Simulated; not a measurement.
Crystal: Th2N3.

```
Th N
1.0
     3.88550    0.00000    0.00000
    -1.94275    3.36494    0.00000
     0.00000    0.00000    6.18460
Th N
2 3
Direct
  0.66667 0.33333 0.75832
  0.33333 0.66667 0.24168
  0.66667 0.33333 0.35027
  0.33333 0.66667 0.64973
  0.00000 0.00000 0.00000
```

- Program: an electronic-structure code
- Task: single point
- Functional: PBE
- Potentials or basis: built-in PAW
- Cutoff: 420 eV (not typed: the program's choice for these potentials)
- k mesh: 8 × 8 × 5
- Occupations: fermi-dirac, width 0.05 eV
- Spin: no spin polarisation

On this cell: pressure 0.9 GPa; largest force 0.762 eV/Å; band gap on the k mesh none (metal or under the smearing width).

The same run follows on a disturbed copy (atoms moved at random, drawn with an rms of 0.05 Å):

```xyz
5
Lattice="3.8855 0.0000 0.0000 -1.9427 3.3649 0.0000 0.0000 0.0000 6.1846" Properties=species:S:1:pos:R:3 pbc="T T T"
Th    1.9277    1.1506    4.6983
Th   -0.0229    2.2485    1.4636
N     1.9492    1.1279    2.1820
N     0.0221    2.2274    3.9965
N     0.0215   -0.0495   -0.0124
```

What does the disturbed cell give?

The energy (extrapolated to zero smearing) moves by +11.1 meV/atom; pressure 0.4 GPa; largest force 1.358 eV/Å; band gap on the k mesh none (metal or under the smearing width).

Forces on the atoms (eV/Å):
```
Th   0.274 -0.337 -1.280
Th   0.239 -0.001  1.337
N   -0.171 -0.067 -0.029
N   -0.307  0.261 -0.085
N   -0.035  0.144  0.057
```

Stress tensor (GPa, compression positive):
```
 2.00 -0.13  0.03
-0.13  0.60 -0.36
 0.03 -0.36 -1.53
```

Caveats: spin-orbit coupling is left out, which moves the levels of the heavy elements.

Of two timed runs behind this (PBE single point; inputs of 5 atoms), the shorter took 2.4 s of wall time and the longer 14 s, on 2 threads of Arm Neoverse V2. Launch command: `dft run input.yaml --threads 2 --pin off --max-ram 5120MiB --backend cpu --events-out ev --progress --plain --runs-dir out`. The hosts were shared, so the times are rough. The program was a development build.
